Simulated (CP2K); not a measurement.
Runs of CP2K 2026.2 on CeO2. Symmetry: Fm-3m, No. 225, cubic system. The conventional cell has a = 5.407 Å, b = 5.407 Å, c = 5.407 Å, α = 90.00°, β = 90.00°, γ = 90.00°. Ce (site symmetry m-3m) is surrounded by 8 O at 2.34 Å. Around O (site symmetry -43m) lie 4 Ce at 2.34 Å. 

```tsv
task	level	potentials or basis	smearing	EPS_DEFAULT	NGRIDS	points a segment of the path (NPOINTS)	bands added on the path	gap on the mesh (eV)	pressure (GPa)	moment (μB)	V0 of scaled cells (Å³/atom)	B0 (GPa)
equation of state	PBEsol	GTH_POTENTIALS Ce GTH-PBE-q12; POTENTIAL_UZH O GTH-PBE-q6; DZVP-MOLOPT-SR-GTH, DZVP-MOLOPT-PBE-GTH basis	fermi-dirac 0.05 eV	1.0E-10	4	-	-	-	-	-	13.27	(b)
single point	PBEsol	GTH_POTENTIALS Ce GTH-PBE-q12; POTENTIAL_UZH O GTH-PBE-q6; DZVP-MOLOPT-SR-GTH, DZVP-MOLOPT-PBE-GTH basis	fermi-dirac 0.05 eV	1.0E-10	5	-	-	2.10	1.4	0.00	-	-
equation of state	LDA	GTH_POTENTIALS Ce GTH-PADE-q12, O GTH-PADE-q6; DZVP-MOLOPT-SR-GTH, DZVP-MOLOPT-PBE-GTH basis	fermi-dirac 0.0259 eV	1.0E-10	5	-	-	-	-	-	(a)	207
band structure	PBEsol	GTH_POTENTIALS Ce GTH-PBE-q12; POTENTIAL_UZH O GTH-PBE-q6; DZVP-MOLOPT-SR-GTH, DZVP-MOLOPT-PBE-GTH basis	fermi-dirac 0.05 eV	1.0E-9	4	10	4	2.10	1.4	0.00	-	-
band structure	LDA	GTH_POTENTIALS Ce GTH-PADE-q12, O GTH-PADE-q6; DZVP-MOLOPT-SR-GTH, DZVP-MOLOPT-PBE-GTH basis	fermi-dirac 0.1 eV	1.0E-9	5	6	2	2.11	-3.9	0.00	-	-
```

Alike in all rows: spin collinear, ferromagnetic start; cell as given; k mesh 9 × 9 × 9.

Problem. Estimate the missing entries.

Solution. (a) 12.92; (b) 191.

Caveats: the magnetic or orbital state may not be the lowest; spin-orbit coupling is left out, which moves the levels of the heavy elements; the basis of atomic orbitals isn't converged, which shifts pressures, moduli and gaps; without U or exact exchange the f levels are misplaced, which can shift volumes; the potentials were made for another functional, which shifts forces and pressure (some runs); an odd mesh through Γ misses points on the zone boundary, where band edges often lie (some runs); the mesh misses the band edges, which the band path finds closer together (some runs).

A k mesh can miss the band edges, and the runs leave out spin-orbit coupling on Ce.

Not every run made on this cell is shown here.

Wall times with 3 atoms in the input: LDA band structure, 3.3 min; PBEsol band structure, 9 min; PBEsol single point, 10 min; LDA equation of state, 38 min; PBEsol equation of state, 48 min. They ran on 4 threads of various AMD EPYC, Arm Neoverse and Intel Xeon processors. This isn't a like-for-like benchmark. The hosts were shared with other jobs, which can slow a run.
